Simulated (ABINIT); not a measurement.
The system is MgSe.

```
Se Mg
1.0
     0.00000    2.72550    2.72550
     2.72550    0.00000    2.72550
     2.72550    2.72550    0.00000
Se Mg
1 1
Direct
  0.50000 0.50000 0.50000
  0.00000 0.00000 0.00000
```

Base run:

```yaml
Program: ABINIT 10.8.3 (patched build)
Functional: PBE0
Potentials_or_basis: SG15 NC PBE v1.2
Cutoff: 871 eV
k_mesh: 6 × 6 × 6
Occupations: fixed
Spin: no spin polarisation
```

Its results: band gap on the k mesh 3.30 eV, indirect (least direct gap 4.19 eV).

Question: The run is repeated on the same cell with these changes: functional from PBE0 to PBE-EpsX. What comes out?

Answer: Band gap on the k mesh 2.75 eV, indirect (least direct gap 3.65 eV).

Caveats: exact exchange is summed on a coarse mesh, which widens gaps by tenths of an eV (some runs).

A k mesh can miss the band edges.

Not every run made on this cell is shown here.

Wall-clock times with 2 atoms in the input: PBE-EpsX single point, 6.2 min on 4 MPI ranks; PBE0 single point, 21 min on 8 MPI ranks. They ran on Arm Neoverse V2. The times give a sense of scale, and aren't a controlled comparison. The hosts were shared with other jobs, which can slow a run.
